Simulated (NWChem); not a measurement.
## BaO in NWChem: convergence with tolerance

The system is BaO.

```xyz
2
Lattice="0.0000 2.7500 2.7500 2.7500 0.0000 2.7500 2.7500 2.7500 0.0000" Properties=species:S:1:pos:R:3 pbc="T T T"
Ba    0.0451   -0.0172   -0.0051
O    -2.7241   -2.7321   -2.7237
```

The cell isn't the ideal one: atoms moved at random.

| Quantity | Value |
| --- | --- |
| Program | NWChem 7.2.2 |
| Task | convergence study |
| Functional | PBE |
| Potentials or basis | NWChem's default library (pspw_default) |
| Cutoff | 1361 eV |
| Density cutoff | 2721 eV |
| k mesh | 2 × 2 × 2 |
| Occupations | fermi-dirac, width 0.05 eV |
| Spin | no spin polarisation |

These are the settings of the first run; the series varies tolerance, with any setting tied to it.

Hardware: 1 thread of Arm Neoverse V1, on a shared host.

| tolerance | energy less the tightest run, at zero smearing (meV/atom) | pressure (GPa) | largest force (eV/Å) | gap on the mesh (eV) | SCF cycles | CPU time (s) | peak memory (GiB) |
| --- | --- | --- | --- | --- | --- | --- | --- |
| 0.001 hartree | 32.97 | 1.60 | 0.294 | 0.975 | 12 | 57 | 0.21 |
| 0.0001 hartree | 4.18 | 17.64 | 0.115 | 1.048 | 14 | 65 | 0.21 |
| 1e-05 hartree | 0.19 | 17.44 | 0.398 | 1.110 | 22 | 84 | 0.21 |
| 1e-06 hartree | 0.01 | 16.59 | 0.345 | 1.094 | 29 | 110 | 0.21 |
| 1e-07 hartree | 0.00 | 16.64 | 0.350 | 1.089 | 31 | 120 | 0.21 |
| 1e-08 hartree | 0.00 | 16.63 | 0.352 | 1.089 | 34 | 120 | 0.21 |
| 1e-10 hartree | 0.00 | 16.64 | 0.349 | 1.089 | 42 | 150 | 0.21 |

Against the tightest run, the energy stays within 1 meV/atom from 1e-05 hartree on; the pressure stays within 0.1 GPa from 1e-06 hartree on; the largest force stays within 0.005 eV/Å from 1e-06 hartree on; the gap on the mesh stays within 0.01 eV from 1e-06 hartree on. The tightest run that finished is the yardstick and may itself not be fully converged.

Caveat, for the tightest run too: the k mesh is coarse (spacing up to 0.99 Å⁻¹), so the values aren't converged; potentials of this library can shift pressures by several GPa and gaps by up to half an eV, enough to turn an indirect gap into a direct one; spin-orbit coupling is left out, which moves the levels of the heavy elements.
